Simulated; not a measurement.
**ScCuW2O8, one structure, two calculations**

Cell: a computed structure from the Materials Project (it need not be an observed phase), taken as it stands.

Space group C2/c (No. 15); a = 9.6487, b = 11.6651, c = 5.0855 Å, β = 91.01°.

| site | Wyckoff | site symmetry | x | y | z |
| --- | --- | --- | --- | --- | --- |
| Sc | 4e | 2 | 0.5000 | 0.3311 | 0.2500 |
| Cu | 4e | 2 | 0.5000 | 0.8327 | 0.2500 |
| W | 8f | 1 | 0.2540 | 0.0848 | 0.2491 |
| O9 | 8f | 1 | 0.3775 | 0.3189 | 0.9044 |
| O13 | 8f | 1 | 0.8589 | 0.9433 | 0.4347 |
| O17 | 8f | 1 | 0.3777 | 0.1891 | 0.3887 |
| O21 | 8f | 1 | 0.6448 | 0.9480 | 0.0685 |

One atom of each set is listed; the run and its k-mesh use a cell of 24 atoms with edges of 7.57, 7.57, 5.09 Å.

First run. Method: Kohn–Sham DFT, PBE, plane waves and PAW, scalar-relativistic, 420 eV cutoff, Γ-centred 3×3×4 k-points, Fermi–Dirac smearing 0.02 eV.

```tsv
site	V_zz (10²¹ V/m²)	η
Sc	1.56	0.64
Cu	0.89	0.43
W	11.74	0.28
O9	-2.43	0.74
O13	-3.60	0.36
O17	-1.84	0.82
O21	-3.95	0.56
```

Second run. The same atoms and settings, except that the cutoff is 550 eV.

Q: Given the first result, estimate the second.

A: 

| site | V_zz | η | change of V_zz |
| --- | --- | --- | --- |
| Sc | 1.56 | 0.64 | 0.00 |
| Cu | 0.89 | 0.42 | 0.00 |
| W | 11.75 | 0.28 | +0.01 |
| O9 | -2.44 | 0.74 | -0.01 |
| O13 | -3.61 | 0.36 | -0.01 |
| O17 | -1.85 | 0.81 | -0.01 |
| O21 | -3.95 | 0.56 | 0.00 |

No V_zz moves by more than 0.02.

At this cell the PBE pressure is -6 GPa, so with PBE the cell would shrink if it were relaxed. The entry's cell may itself be off. The largest force is 0.9 eV/Å, so the atoms aren't at the calculated equilibrium and relaxing them would move these values. Without spin–orbit coupling the gradients at and beside W can be off by some per cent, at some sites by more. With a gap of 0.9 eV on this mesh, small gradients can still move by 0.1 × 10²¹ V/m² or more as the k-mesh gets denser.

Run times: of two timed runs behind this (inputs of 24 atoms), the shorter needed 76 s of wall time and the longer 87 s, on one thread of Intel Xeon Platinum 8259CL (Skylake/Cascade Lake). Launch command: `dft run input.yaml --threads 1 --pin off --max-ram 2560MiB --backend cpu --events-out ev --progress --plain --runs-dir out`. The hosts were shared, so the times are rough. The program was a development build.
